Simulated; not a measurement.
ErSi2:

```
Er Si
1.0
     4.07007    0.00000    0.00000
    -2.03504    3.52478    0.00000
     0.00000    0.00000    3.86153
Er Si
1 2
Direct
  0.00000 0.00000 0.00000
  0.33333 0.66667 0.50000
  0.66667 0.33333 0.50000
```

The cell comes from a database or a generator and needn't be the stable form of this composition.

Alike in all runs: program unnamed; functional PBEsol; potentials or basis built-in PAW; cutoff 420 eV (not typed: the program's choice for these potentials); k mesh 8 × 8 × 7; occupations fermi-dirac, width 0.05 eV.

The same cell was started in several ways:

```csv
start,free energy over the lowest (meV/atom),net moment (μB),site or absolute moments (μB),gap
no spin polarisation,319.5,-,-,none (metal or under the smearing width)
"collinear spin, ferromagnetic start of up to 4.5 μB",0.0,2.23,Er +2.43; Si -0.03,none (metal or under the smearing width)
"collinear spin, ferromagnetic start of up to 3 μB",0.0,2.23,Er +2.43; Si -0.03,none (metal or under the smearing width)
"collinear spin, random start of up to 2.04 μB",0.0,-2.23,Er -2.43; Si +0.03,none (metal or under the smearing width)
```

Allowing spin polarisation gains 320 meV/atom. A still lower state may exist.

Caveats: without U or exact exchange the f levels are misplaced, which can close gaps and shift moments and volumes; the magnetic or orbital state may not be the lowest (some runs); spin-orbit coupling is left out, which moves the levels of the heavy elements (some runs).

Cost: 4 timed runs behind this (PBEsol single point; inputs of 3 atoms) took 5 s to 5.3 min of wall time each, on 2 threads of Intel Xeon at 2.5 GHz (Skylake/Cascade Lake). Launch command: `dft run input.yaml --threads 2 --pin off --max-ram 5632MiB --backend cpu --events-out ev --progress --plain --runs-dir out`. The hosts were shared, so the times are rough. The program was a development build.
